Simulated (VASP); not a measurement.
Runs of VASP 6.6.1 on ScSi2. The structure is hexagonal, space group P6/mmm (No. 191). Conventional cell: a = 3.660 Å, b = 3.660 Å, c = 3.870 Å, α = 90.00°, β = 90.00°, γ = 120.00°. Sc (site symmetry 6/mmm) is surrounded by 12 Si at 2.87 Å. Si (site symmetry -6m2) is surrounded by 3 Si at 2.11 Å. 

```tsv
task	level	potentials or basis	cell	smearing	other keys	gap on the mesh (eV)	pressure (GPa)
single point	PBE	VASP PAW PBE potentials, release 64 (Sc_sv, Si)	as given	gaussian 0.1 eV	-	none	25.2
optical spectrum	PBEsol+D3	VASP PAW PBE potentials, release 64 (Sc_sv, Si)	as given	gaussian 0.01 eV	-	none	(a)
single point	PBEsol	VASP PAW PBE potentials, release 64 (Sc_sv, Si)	as given	gaussian 0.02 eV	-	none	22.0
relaxation of the atoms	LDA	VASP PAW LDA potentials, release 54 (Sc_sv, Si)	atoms relaxed from: cell strained at random at fixed volume	gaussian 0.1 eV	EDIFFG = -0.001	none	15.1
```

Alike in all rows: no spin polarisation; k mesh 8 × 8 × 7; cutoff (eV) 520.

**Question.** Estimate the missing entries.

**Answer.** (a) 19.6.

Caveats: so large a pressure means that the cell lies far from this level's equilibrium, or that cutoff or potentials fall short (some runs); the potentials were made for another functional, which shifts forces and pressure (some runs); spectra need much finer meshes, so this one isn't converged (some runs); independent-particle spectra lack excitons (some runs); the intraband (Drude) part of a metal's response may be missing (some runs); pairwise dispersion overbinds metals, which lowers pressure and volume (some runs).

A gap of «none» marks a metal or a gap under the smearing width.

Run times: 4 timed runs behind this (inputs of 3 atoms) took 27 s to 9.3 min of wall time each, on one MPI rank of Intel Xeon Platinum 8488C (Sapphire Rapids) or Intel Xeon Platinum 8559C (Emerald Rapids). Among them: PBEsol single point, 27 s; PBE single point, 40 s; LDA relaxation, 9.3 min. Launch command: `mpirun -np 1 vasp_std > vasp.out`. Each time covers all that its run computed. The hosts were shared, so the times are rough.
